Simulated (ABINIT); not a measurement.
Runs of ABINIT 10.8.3 (patched build) on CaC2. It takes space group I4/mmm (No. 139, tetragonal). Conventional cell: a = 3.869 Å, b = 3.869 Å, c = 6.404 Å, α = 90.00°, β = 90.00°, γ = 90.00°. Ca (site symmetry 4/mmm) has 10 C at 2.58 to 2.81 Å as nearest neighbours. C (site symmetry 4mm) has 1 C at 1.25 Å as nearest neighbours. The cell comes from a database or a generator and needn't be the stable form of this composition.

| task | level | potentials or basis | cell | k mesh | cutoff (eV) | fine-grid cutoff | cell freedom (optcell) | cutoff smearing ecutsm (Ha) | optimiser (ionmov) | force stop (Ha/bohr) | gap on the mesh (eV) | pressure (GPa) | relaxed volume (Å³/atom) | largest force (eV/Å) |
| --- | --- | --- | --- | --- | --- | --- | --- | --- | --- | --- | --- | --- | --- | --- |
| band structure | TB-mBJ | JTH PAW LDA v2.0 | as given | 10 × 10 × 10 | 626 | 1224.51 eV | - | - | - | - | (b) | - | - | - |
| relaxation of cell and atoms | PBEsol | PseudoDojo NC SR PBEsol v0.4.1 standard | relaxed | 8 × 8 × 8 | 1116 | - | 2 | 0.5 | 2 | 5e-05 | 1.04 | 0.0 | 15.42 | - |
| band structure | LDA | JTH PAW LDA v2.0 | as given | 10 × 10 × 10 | 517 | 1034.03 eV | - | - | - | - | 1.17 | -4.5 | - | 0.18 |
| relaxation of cell and atoms | LDA | JTH PAW LDA v2.0 | relaxed | 10 × 10 × 10 | 517 | 1034.03 eV | 2 | 0.5 | 2 | 5e-05 | (d) | 0.0 | (c) | - |
| band structure | PBEsol | PseudoDojo NC SR PBEsol v0.4.1 standard | as given | 10 × 10 × 10 | 1116 | - | - | - | - | - | 1.21 | (a) | - | 0.76 |

Alike in all rows: no spin polarisation; smearing fermi-dirac 0.05 eV.

Problem. Estimate the missing entries.

Solution. (a) -1.2; (b) 2.49; (c) 14.78; (d) 0.85.

Caveats: the atomic spheres overlap (some runs); the constant c of TB-mBJ comes from the pseudo density here, which moves gaps by up to 0.3 eV between sets of potentials (some runs); the PAW data sets were made with another functional, which shifts forces and pressure a little (some runs).

A k mesh can miss the band edges.

Not every run made on this cell is shown here.

Wall-clock times with 3 atoms in the input: LDA band structure, 14 s; PBEsol band structure, 57 s; LDA cell relaxation, 2.4 min; TB-mBJ band structure, 4.7 min; PBEsol cell relaxation, 5.3 min. They ran on 4 MPI ranks of Arm Neoverse V1 or Intel Xeon 6975P-C (Granite Rapids). Launch command: `mpirun --bind-to none -np 4 abinit run.abi > log 2>&1`. Each time covers all that its run computed. The hosts were shared, so the times are rough.
